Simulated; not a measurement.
The system is MnS.

```xyz
2
Lattice="0.0000 2.4735 2.4735 2.4735 0.0000 2.4735 2.4735 2.4735 0.0000" Properties=species:S:1:pos:R:3 pbc="T T T"
Mn    0.0000    0.0000    0.0000
S     3.7102    3.7102    3.7102
```

The cell is a database's computed one.

Base run:

```yaml
Program: an electronic-structure code
Functional: PBEsol
Potentials_or_basis: all-electron LAPW, scalar-relativistic
Cutoff: 344 eV
Density_cutoff: 1375 eV
Basis_error_allowed: 0.001 eV/atom
k_mesh: 9 × 9 × 9
Occupations: fermi-dirac, width 0.05 eV
Spin: collinear spin, ferromagnetic start
Starting_moments: "[4.0, 0.0] μB"
Hubbard_terms: Mn d U = 4 eV
```

Its results: pressure 48.7 GPa; net moment 4.47 μB per cell; site moments Mn +4.01; S +0.06 μB.

**Question.** The run is repeated on the same cell with these changes: potentials or basis from all-electron LAPW, scalar-relativistic to all-electron PAW datasets made for the crystal; hubbard terms from Mn d U = 4 eV to none. What comes out?

**Answer.** Pressure -3.0 GPa; net moment 0.24 μB per cell; site moments Mn +0.21; S -0.00 μB.

Caveats: the magnetic state may not be the lowest (some runs); U is the effective U less J, on atomic orbitals that reach past the spheres (some runs); the pressure on the cell as given is tens of GPa (some runs); a cell with one magnetic atom can't hold antiferromagnetic order, which such compounds often take (some runs); the moment fell far below its start of 4 μB, so a state of higher moment may lie lower in energy (some runs).

Not every run made on this cell is shown here.

Run times: of two timed runs behind this (inputs of 2 atoms), the shorter took 22 s of wall time and the longer 65 s, on 2 threads of Arm Neoverse V2 or Intel Xeon at 2.5 GHz (Skylake/Cascade Lake). Of these: PBEsol band structure, 65 s. Launch command: `dft run input.yaml --threads 2 --pin off --max-ram 6144MiB --backend cpu --events-out ev --progress --plain --runs-dir out`. The hosts were shared, so the times are rough. The program was a development build.
